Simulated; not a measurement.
**EuZn**

```
CELL_PARAMETERS angstrom
3.80800 0.00000 0.00000
0.00000 3.80800 0.00000
0.00000 0.00000 3.80800
ATOMIC_POSITIONS crystal
Eu 0.00000 0.00000 0.00000
Zn 0.50000 0.50000 0.50000
```

Atoms are numbered in the order listed.

The cell is COD entry 1524569, as deposited and not checked against the literature; nothing was relaxed.

Where the f shell is localised, expect the real compound to differ from this run without U.

The magnetic state is the one reached from the start moments; no search over orders was made, so it needn't be the ground state.

No spin–orbit coupling, which matters for the heavy atoms here.

Methods: DFT, PBE, all-electron LAPW, scalar-relativistic; DFT, PBE, PAW with the program's default frozen-core files, scalar-relativistic.

For LAPW: a Γ-centred 10×10×10 k mesh, Fermi–Dirac smearing of 0.05 eV, basis error target 1 meV/atom, spin-polarised from start moments Eu1 7 μB. PAW takes a cutoff of 420 eV at this cell. The runs share mesh, smearing and spin set-up. Values come from LAPW unless marked.

```json
{
  "Moment of the cell": "7.01 μB",
  "Pressure at this cell": "-14.4 kbar",
  "Band gap": "none: bands cross the Fermi level, a metal",
  "Moments in the spheres": "Eu1 6.89, Zn2 0.02 μB",
  "Volume per atom": "27.61 Å³"
}
```

**Question.** Bader charges (from the PAW run): what does the calculation give?

**Answer.** Eu1 +1.01, Zn2 -1.01 e.

**Question.** Löwdin charges (with 0.25 e of the cell spilling out of the atomic basis, so their sizes and signs hang on that basis): what does the calculation give?

**Answer.** Eu1 -0.72, Zn2 0.97 e.

**Question.** Density of states at the Fermi level (0.2 eV bin): what does the calculation give?

**Answer.** 1.72 states/eV per cell.

Cost: of two timed runs behind this (inputs of 2 atoms), the shorter took 30 s of wall time and the longer 70 s, on one thread (processor not recorded). The program was a development build.
